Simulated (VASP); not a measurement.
Set up this calculation in VASP 6.6.1, as the native input.

```yaml
Task: single point
Functional: PBE
Potentials_or_basis: VASP PAW PBE potentials, release 64 (Cr_pv, C)
Cutoff: 520 eV
k_mesh: 4 × 4 × 4
Occupations: gaussian, width 0.1 eV
Spin: no spin polarisation
Dipole_correction: no
Further_INCAR_settings: LREAL = Auto; ALGO = Fast; EDIFF = 1e-07; NBANDS = 170
```

The structure of Cr23C6 lies in POSCAR:

```
Cr23C6
1.0
    0.0000000000      5.2433490000      5.2433490000
    5.2433490000      0.0000000000      5.2433490000
    5.2433490000      5.2433490000      0.0000000000
Cr C
23 6
Direct
    0.1192140000      0.1192140000      0.6423590000
    0.8807860000      0.3576410000      0.8807860000
    0.8807860000      0.8807860000      0.3576410000
    0.3576410000      0.8807860000      0.8807860000
    0.1192140000      0.1192140000      0.1192140000
    0.5000000000      0.1593920000      0.8406080000
    0.5000000000      0.1593920000      0.5000000000
    0.1593920000      0.5000000000      0.8406080000
    0.8406080000      0.1593920000      0.5000000000
    0.5000000000      0.5000000000      0.8406080000
    0.1593920000      0.5000000000      0.5000000000
    0.8406080000      0.5000000000      0.5000000000
    0.8406080000      0.5000000000      0.1593920000
    0.1593920000      0.8406080000      0.5000000000
    0.5000000000      0.5000000000      0.1593920000
    0.5000000000      0.8406080000      0.5000000000
    0.5000000000      0.8406080000      0.1593920000
    0.1192140000      0.6423590000      0.1192140000
    0.6423590000      0.1192140000      0.1192140000
    0.8807860000      0.8807860000      0.8807860000
    0.2500000000      0.2500000000      0.2500000000
    0.7500000000      0.7500000000      0.7500000000
    0.5000000000      0.5000000000      0.5000000000
    0.2222340000      0.7777660000      0.2222340000
    0.7777660000      0.7777660000      0.2222340000
    0.2222340000      0.2222340000      0.7777660000
    0.2222340000      0.7777660000      0.7777660000
    0.7777660000      0.2222340000      0.2222340000
    0.7777660000      0.2222340000      0.7777660000
```

The cell is a database's computed one.

The input as run:

INCAR

```
ALGO = Fast ; EDIFF = 1E-7
ENCUT = 520 ; GGA = PE
ISIF = 2 ; ISMEAR = 0
LASPH = T ; LCHARG = F
LREAL = Auto ; LWAVE = F
NBANDS = 170 ; NELM = 100
PREC = Accurate ; SIGMA = 0.1
```

KPOINTS

```
k-points
0
Gamma
  4 4 4
```

Potentials or basis: VASP PAW PBE potentials, release 64 (Cr_pv, C).

The run is started by

```bash
$ cat potpaw_PBE.64/Cr_pv/POTCAR potpaw_PBE.64/C/POTCAR > POTCAR
$ mpirun -np 1 vasp_std > vasp.out
```

It gave:

| Quantity | Value |
| --- | --- |
| Pressure | 4.7 GPa |
| Largest force | 0.135 eV/Å |
| Band gap on the k mesh | none (metal or under the smearing width) |

Run time: 33 min on 1 thread of Intel(R) Xeon(R) Platinum 8559C (Emerald Rapids), on a shared host, peak memory 0.57 GiB.
